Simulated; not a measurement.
# Cu3N (Pm-3m): a series of runs

Runs on Cu3N. Level: PBEsol. Tasks: single point.

All numbers are computed with an electronic-structure code; they aren't measurements. Logs are shortened: lines on timing, memory, paths and dates and some standing lists are left out, and cuts for length are marked.

## (1) The structure

It takes space group Pm-3m (No. 221, cubic). Conventional cell: a = 3.807 Å, b = 3.807 Å, c = 3.807 Å, α = 90.00°, β = 90.00°, γ = 90.00°. Around Cu (site symmetry 4/mmm) lie 2 N at 1.90 Å. Around N (site symmetry m-3m) lie 6 Cu at 1.90 Å.

## (2) Single point, PBEsol, 12.97 Å³/atom (volume scaled by 0.94)

The input, input.yaml:

```yaml
crystal:
  lattice:
    - [3.7292843159, 0.0, 0.0]
    - [0.0, 3.7292843159, 0.0]
    - [0.0, 0.0, 3.7292843159]
  atoms:
    - { symbol: Cu, position: [0.0, 0.0, 0.5] }
    - { symbol: Cu, position: [0.0, 0.5, 0.0] }
    - { symbol: Cu, position: [0.5, 0.0, 0.0] }
    - { symbol: "N", position: [0.0, 0.0, 0.0] }
kpoints:
  mp_grid: { grid: [7, 7, 7] }
scf:
  occupations: { method: fermi_dirac, width: 0.05 }
hamiltonian:
  xc: pbesol
  pseudopotentials: { kind: all_electron, lapw: { basis_error: 0.001 } }
output:
  forces: true
  stress: true
  eigenvalues: true
```

Potentials or basis: all-electron LAPW, scalar-relativistic.

Command:

```bash
dft run input.yaml --threads 2 --pin off --max-ram 8192MiB --backend cpu --events-out ev --progress --plain --runs-dir out
```

The log of the run:

```text
Warning: RAYON_NUM_THREADS=2 ignored (pool sized by the plan → 2); use --threads N
LAPW: plane waves up to 11.033 Å⁻¹, error target 1.0e-3 eV per atom; small_component_spin mean_spin; N in spheres of 0.814 Å, 7 of its electrons in bands, Dirac shells []; Cu in spheres of 1.050 Å, 19 of its electrons in bands, Dirac shells [] (how accurate: hamiltonian.pseudopotentials.lapw.basis_error, Limitations)
Engine: dft, x86_64-unknown-linux-gnu
Pseudopotentials: kind: all_electron
Pseudopotential: Cu, LAPW, valence charge 19, lapw/all_electron/scalar/gaussian/Cu, Koelling and Harmon's equation, gaussian nucleus
Pseudopotential: N, LAPW, valence charge 7, lapw/all_electron/scalar/gaussian/N, Koelling and Harmon's equation, gaussian nucleus
Functional definition: PBEsol
  exchange = pbesol_x
  correlation = pbesol_c
Crystal: 4 atoms, lattice volume = 51.865 Å³
Basis set: ecut = 463.7370741769066 eV, 1189 PW (Γ), exchange–correlation at level 2
Bands: 39, of which v1, the nominal top of the filled ones, is band 32 counted from 1 (31 counted from 0)
Symmetry: 48 space group operations
Space group: Pm-3m (ITA 221), of the structure as read, at distance tolerance 3.7e-5 Å
k-points: 20 of 343
Non-local potential: Cu, projectors of the file, none
Non-local potential: N, projectors of the file, none
Initial density: superposition of atomic densities (chi_scale 0.1, normalization cell, long waves kept (reshape's long-wave potential 0.01 eV rms))
Initial wavefunctions: plane waves of lowest kinetic energy (no species holds an atomic orbital)
Functional: x = pbesol(κ = 0.804, μ = 0.12345679012345678), c = pbesol(β = 0.046)
iter 1 solved again at ethr=1.38e-2 eV; its pass at ethr=1.00e-1 eV (dr2=8.84e0 eV) is discarded
SCF iter   1: F=—  HF=-136482.127171 eV  |F-HF|=—  |Δ(HF+E_count)|=         —  Δρ=1.29e-1  dr2=8.86e0  ethr=1.38e-2  ⟨swp⟩=2.0  Hψ=4945  notcnv=0
preconditioner: auto → Resta (q_TF=auto, 2.826 Å⁻¹)  ε∞=12.5  [insulator: Δε(μ)=0.517 eV  Ē_g=9.363 eV  σ=0.050 eV  W_gap=0.99  n_scr=18 (ndim 8)  ℏωp=31.8 eV  f_vac=0.126  D(μ)=0.04/eV (n_scr^D=0)  ε∞_Penn≈12.5]
SCF iter   2: F=—  HF=-136483.523870 eV  |F-HF|=—  |Δ(HF+E_count)|=    1.40e0  Δρ=6.10e-2  dr2=1.81e0  ethr=1.38e-2  ⟨swp⟩=3.0  Hψ=2606  notcnv=0
SCF iter   3: F=—  HF=-136477.352557 eV  |F-HF|=—  |Δ(HF+E_count)|=    6.17e0  Δρ=2.13e-2  dr2=4.27e-1  ethr=2.83e-3  ⟨swp⟩=3.0  Hψ=2667  notcnv=0
SCF iter   4: F=—  HF=-136477.229399 eV  |F-HF|=—  |Δ(HF+E_count)|=         —  Δρ=1.40e-2  dr2=1.47e-1  ethr=6.68e-4  ⟨swp⟩=2.4  Hψ=2330  notcnv=0
the basis was enlarged: its passes take 747.6 KiB over the memory plan, 2 of 2 planned eigensolver slots
SCF iter   5: F=—  HF=-136477.200705 eV  |F-HF|=—  |Δ(HF+E_count)|=   2.87e-2  Δρ=6.06e-3  dr2=1.69e-2  ethr=2.29e-4  ⟨swp⟩=3.0  Hψ=2409  notcnv=0
SCF iter   6: F=—  HF=-136477.187341 eV  |F-HF|=—  |Δ(HF+E_count)|=   1.34e-2  Δρ=2.55e-3  dr2=3.24e-3  ethr=2.65e-5  ⟨swp⟩=2.0  Hψ=2170  notcnv=0
iter 7 solved again at ethr=3.35e-7 eV; its pass at ethr=5.06e-6 eV (dr2=2.15e-4 eV) is discarded
SCF iter   7: F=—  HF=-136477.185160 eV  |F-HF|=—  |Δ(HF+E_count)|=   2.18e-3  Δρ=4.28e-4  dr2=2.15e-4  ethr=3.35e-7  ⟨swp⟩=2.0  Hψ=3771  notcnv=0
SCF iter   8: F=—  HF=-136477.185116 eV  |F-HF|=—  |Δ(HF+E_count)|=   4.37e-5  Δρ=1.72e-4  dr2=2.30e-5  ethr=3.35e-7  ⟨swp⟩=2.9  Hψ=2254  notcnv=0
SCF iter   9: F=—  HF=-136477.185116 eV  |F-HF|=—  |Δ(HF+E_count)|=   5.27e-7  Δρ=6.79e-5  dr2=3.38e-6  ethr=3.60e-8  ⟨swp⟩=2.1  Hψ=2173  notcnv=0
SCF iter  10: F=—  HF=-136477.185115 eV  |F-HF|=—  |Δ(HF+E_count)|=   3.50e-7  Δρ=3.03e-5  dr2=4.26e-7  ethr=5.28e-9  ⟨swp⟩=3.0  Hψ=2284  notcnv=0
SCF iter  11: F=-136477.185115 eV  HF=-136477.185115 eV  |F-HF|=2.79e-9  |Δ(HF+E_count)|=   7.17e-8  Δρ=4.87e-6  dr2=1.35e-8  ethr=6.65e-10  ⟨swp⟩=3.0  Hψ=2276  notcnv=0
SCF 1 converged in 11 iterations: F = -136477.185115 eV  dr2 = 1.35e-8
SCF converged after 11 iterations
Free energy (F): -136477.185115 eV
Harris-Foulkes:  -136477.185115 eV  (|F-HF|=2.79e-9)
Internal energy: -136477.185083 eV  (E = F + TS)
E sigma→0 (E₀):  -136477.185099 eV
Entropy (-TS):   -0.000033 eV (-0.008 meV/atom)
Fermi energy:    12.261519 eV
--- Per-component energies (eV) ---
  E_band       = -2074.747573
  E_kinetic    = 138781.922398
  E_xc         = -5592.199902
  E_electrostatic = -269666.907579  (all electrons and nuclei)
  E_smearing   = -0.000033  (= −TS)
  E_closure    = 0.000000  (closes the sum)
  E_atoms      = -136456.671702  (free atoms, spherical and without spin; not in F)
  Σ components = -136477.185115   (vs F -136477.185115, Δ=0.00e0)
  Basis errors (estimates in eV, not in F): energy 4.5e-4 per atom: plane waves 4.2e-4 (2.4e-4 summed), levels above the bands 1.3e-83, relativity 3.8e-8, radial functions 3.4e-5, core shells 1.3e-8; eigenvalues (radial functions only) 1.8e-6; not estimated: angular momenta, meshes, grids; target (lapw.basis_error) 1.0e-3; muffin-tin radii N 0.814 Å, Cu 1.050 Å
--- Forces (eV/Å), atoms counted from 1 ---
  atom   1  Cu     0.00000000    -0.00000000     0.00000000
  atom   2  Cu    -0.00000000     0.00000000     0.00000000
  atom   3  Cu     0.00000000    -0.00000000     0.00000000
  atom   4  N     -0.00000000    -0.00000000     0.00000000
  max |Σ_I F_I| component: 1.87e-30 eV/Å
--- Stress (GPa, compression-positive) ---
        4.008120      -0.000000       0.000000
       -0.000000       4.008120       0.000000
        0.000000       0.000000       4.008120
  P = ⅓ Tr σ = 4.0081 GPa (40.081 kbar)
--- Band table (eV; the first three rows and the last of 20) ---
  k-point 0: bands = ["-364.2596", "-100.4193", "-100.4098", "-100.4098", "-58.1643", "-58.1643", "-58.1643", "-57.8543", "-57.8543", "-57.8543", "-57.8497", "-57.8497", "-57.8497", "-5.4028", "6.3512", "6.8527", "6.8527", "6.8527", "7.8201", "7.8201", "7.8201", "8.2988", "8.2988", "9.2906", "9.2906", "9.5447", "9.5447", "9.5447", "10.1331", "10.1331", "10.1331", "10.1789", "13.3127", "17.6064", "17.6064", "18.7438", "18.7438", "18.7438", "24.7118"]
  k-point 1: bands = ["-364.2596", "-100.4189", "-100.4102", "-100.4098", "-58.1640", "-58.1640", "-58.1639", "-57.8548", "-57.8541", "-57.8541", "-57.8501", "-57.8501", "-57.8498", "-5.3182", "5.9415", "6.6274", "6.6274", "6.6952", "7.8433", "8.0418", "8.0418", "8.3111", "8.3927", "9.2927", "9.5201", "9.5464", "9.5464", "9.5682", "10.1223", "10.1332", "10.1931", "10.1931", "13.5320", "16.6200", "17.7324", "18.8491", "18.8491", "19.9184", "23.5740"]
  k-point 2: bands = ["-364.2596", "-100.4177", "-100.4113", "-100.4098", "-58.1635", "-58.1635", "-58.1630", "-57.8559", "-57.8538", "-57.8538", "-57.8509", "-57.8509", "-57.8499", "-5.1156", "4.8137", "6.2960", "6.2960", "7.0949", "7.8983", "8.3008", "8.3400", "8.3400", "8.6390", "9.2952", "9.4620", "9.5503", "9.5503", "9.6438", "9.9634", "10.1335", "10.3629", "10.3629", "13.8622", "15.7196", "18.1348", "19.1087", "19.1087", "21.7021", "21.7405"]
  k-point 19: bands = ["-364.2596", "-100.4132", "-100.4128", "-100.4128", "-58.2104", "-58.1379", "-58.1379", "-57.8740", "-57.8738", "-57.8738", "-57.8330", "-57.8330", "-57.8328", "-3.9596", "3.7352", "3.7352", "3.7580", "8.1536", "8.7638", "8.7942", "8.7942", "8.8576", "8.8576", "8.8957", "9.7138", "9.7138", "9.9220", "9.9220", "10.0900", "11.1302", "11.8101", "11.8101", "13.2653", "13.2653", "13.5031", "18.6163", "19.8078", "20.3485", "20.3485"]
```

Wall time 11 s (2 threads of AMD EPYC 7R13 (Zen 3), shared host); peak memory 0.43 GiB.

What came out:

```yaml
Free_energy: -136477.1851 eV
Pressure: 4.0 GPa
Band_gap_on_the_k_mesh: 0.84 eV, indirect (least direct gap 1.21 eV)
```

Caveat: an odd mesh through Γ misses points on the zone boundary, where band edges often lie.

## (3) Single point, PBEsol, 13.24 Å³/atom (volume scaled by 0.96)

Edit input.yaml of step 2 so:

```diff
@@ -2,5 +2,5 @@
   lattice:
-    - [3.7292843159, 0.0, 0.0]
-    - [0.0, 3.7292843159, 0.0]
-    - [0.0, 0.0, 3.7292843159]
+    - [3.7555477468, 0.0, 0.0]
+    - [0.0, 3.7555477468, 0.0]
+    - [0.0, 0.0, 3.7555477468]
   atoms:
```

Potentials or basis: all-electron LAPW, scalar-relativistic.

Command:

```bash
dft run input.yaml --threads 2 --pin off --max-ram 8192MiB --backend cpu --events-out ev --progress --plain --runs-dir out
```

Run time: 11 s. Hardware: 2 threads of AMD EPYC 7R13 (Zen 3), shared host; peak memory 0.44 GiB.

Results (log left out):

```
Free energy            : -136477.2019 eV
Pressure               : 0.9 GPa
Band gap on the k mesh : 0.87 eV, indirect (least direct gap 1.24 eV)
```

Caveat: an odd mesh through Γ misses points on the zone boundary, where band edges often lie.

## (4) Single point, PBEsol, 13.52 Å³/atom (volume scaled by 0.98)

Edit input.yaml of step 3 so:

```diff
@@ -2,5 +2,5 @@
   lattice:
-    - [3.7555477468, 0.0, 0.0]
-    - [0.0, 3.7555477468, 0.0]
-    - [0.0, 0.0, 3.7555477468]
+    - [3.7814488946, 0.0, 0.0]
+    - [0.0, 3.7814488946, 0.0]
+    - [0.0, 0.0, 3.7814488946]
   atoms:
```

Command:

```bash
dft run input.yaml --threads 2 --pin off --max-ram 8192MiB --backend cpu --events-out ev --progress --plain --runs-dir out
```

It took 11 s on 2 threads of AMD EPYC 7R13 (Zen 3), shared host; peak memory 0.43 GiB.

The run converged. Its results:

```yaml
Free_energy: -136477.1987 eV
Pressure: -1.8 GPa
Band_gap_on_the_k_mesh: 0.90 eV, indirect (least direct gap 1.28 eV)
```

Caveat: an odd mesh through Γ misses points on the zone boundary, where band edges often lie.

## (5) Single point, PBEsol, 13.79 Å³/atom

Edit input.yaml of step 4 so:

```diff
@@ -2,5 +2,5 @@
   lattice:
-    - [3.7814488946, 0.0, 0.0]
-    - [0.0, 3.7814488946, 0.0]
-    - [0.0, 0.0, 3.7814488946]
+    - [3.807, 0.0, 0.0]
+    - [0.0, 3.807, 0.0]
+    - [0.0, 0.0, 3.807]
   atoms:
```

Command:

```bash
dft run input.yaml --threads 2 --pin off --max-ram 8192MiB --backend cpu --events-out ev --progress --plain --runs-dir out
```

Wall time 12 s (2 threads of AMD EPYC 7R13 (Zen 3), shared host); peak memory 0.44 GiB.

Results (log left out):

```
Free energy            : -136477.1777 eV
Pressure               : -4.2 GPa
Band gap on the k mesh : 0.93 eV, indirect (least direct gap 1.31 eV)
```

Caveat: an odd mesh through Γ misses points on the zone boundary, where band edges often lie.

## (6) Single point, PBEsol, 14.07 Å³/atom (volume scaled by 1.02)

Edit input.yaml of step 5 so:

```diff
@@ -2,5 +2,5 @@
   lattice:
-    - [3.807, 0.0, 0.0]
-    - [0.0, 3.807, 0.0]
-    - [0.0, 0.0, 3.807]
+    - [3.8322126553, 0.0, 0.0]
+    - [0.0, 3.8322126553, 0.0]
+    - [0.0, 0.0, 3.8322126553]
   atoms:
```

Potentials or basis: all-electron LAPW, scalar-relativistic.

Command:

```bash
dft run input.yaml --threads 2 --pin off --max-ram 8192MiB --backend cpu --events-out ev --progress --plain --runs-dir out
```

Run time: 11 s. Hardware: 2 threads of AMD EPYC 7R13 (Zen 3), shared host; peak memory 0.43 GiB.

Results (log left out):

```
Free energy            : -136477.1409 eV
Pressure               : -6.4 GPa
Band gap on the k mesh : 0.96 eV, indirect (least direct gap 1.34 eV)
```

Caveat: an odd mesh through Γ misses points on the zone boundary, where band edges often lie.

## (7) Single point, PBEsol, 14.35 Å³/atom (volume scaled by 1.04)

Edit input.yaml of step 6 so:

```diff
@@ -2,5 +2,5 @@
   lattice:
-    - [3.8322126553, 0.0, 0.0]
-    - [0.0, 3.8322126553, 0.0]
-    - [0.0, 0.0, 3.8322126553]
+    - [3.8570978503, 0.0, 0.0]
+    - [0.0, 3.8570978503, 0.0]
+    - [0.0, 0.0, 3.8570978503]
   atoms:
```

Command:

```bash
dft run input.yaml --threads 2 --pin off --max-ram 8192MiB --backend cpu --events-out ev --progress --plain --runs-dir out
```

Wall time 12 s (2 threads of AMD EPYC 7R13 (Zen 3), shared host); peak memory 0.43 GiB.

The run converged. Its results:

| Quantity | Value |
| --- | --- |
| Free energy | -136477.0901 eV |
| Pressure | -8.3 GPa |
| Band gap on the k mesh | 0.99 eV, indirect (least direct gap 1.38 eV) |

Caveat: an odd mesh through Γ misses points on the zone boundary, where band edges often lie.

## (8) Single point, PBEsol, 14.62 Å³/atom (volume scaled by 1.06)

Edit input.yaml of step 7 so:

```diff
@@ -2,5 +2,5 @@
   lattice:
-    - [3.8570978503, 0.0, 0.0]
-    - [0.0, 3.8570978503, 0.0]
-    - [0.0, 0.0, 3.8570978503]
+    - [3.881666015, 0.0, 0.0]
+    - [0.0, 3.881666015, 0.0]
+    - [0.0, 0.0, 3.881666015]
   atoms:
```

Command:

```bash
dft run input.yaml --threads 2 --pin off --max-ram 8192MiB --backend cpu --events-out ev --progress --plain --runs-dir out
```

It took 11 s on 2 threads of AMD EPYC 7R13 (Zen 3), shared host; peak memory 0.43 GiB.

The run converged. Its results:

```
Free energy            : -136477.0269 eV
Pressure               : -10.0 GPa
Band gap on the k mesh : 1.02 eV, indirect (least direct gap 1.41 eV)
```

Caveat: an odd mesh through Γ misses points on the zone boundary, where band edges often lie.
